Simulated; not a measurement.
Wanted: the native input for a run.

```
Task                : single point
Functional          : PBE
Potentials or basis : built-in PAW
Cutoff              : 420 eV (not typed: the program's choice for these potentials)
k mesh              : 8 × 8 × 8
Occupations         : gaussian, width 0.022 eV
Spin                : no spin polarisation
```

Crystal: GeSe.

```
CELL_PARAMETERS angstrom
0.00000 2.80845 2.80845
2.80845 0.00000 2.80845
2.80845 2.80845 0.00000
ATOMIC_POSITIONS crystal
Se 0.50000 0.50000 0.50000
Ge 0.00000 0.00000 0.00000
```

Measurements of this composition are mostly on another form, of space group No. 62.

The input as run:

input.yaml

```yaml
crystal:
  lattice:
    - [0.0, 2.8084536552, 2.8084536552]
    - [2.8084536552, 0.0, 2.8084536552]
    - [2.8084536552, 2.8084536552, 0.0]
  atoms:
    - { symbol: Se, position: [0.5, 0.5, 0.5] }
    - { symbol: Ge, position: [0.0, 0.0, 0.0] }
hamiltonian:
  xc: pbe
  pseudopotentials: { kind: paw }
kpoints:
  mp_grid: { grid: [8, 8, 8] }
scf:
  occupations: { method: gaussian, width: 0.022 }
output:
  forces: true
  stress: true
  eigenvalues: true
  write_density: true
  write_potential: true
  elf: true
  volumetric_format: npy
```

Potentials or basis: built-in PAW.

Launch:

```sh
$ dft run input.yaml --threads 2 --pin off --max-ram 5632MiB --backend cpu --events-out ev --progress --plain --runs-dir out
```

Results of the run:

- Pressure: 1.4 GPa
- Band gap on the k mesh: 0.14 eV, direct

Wall time 1.1 s on 2 threads of Arm Neoverse V2, with other jobs on the host, peak memory 0.32 GiB.
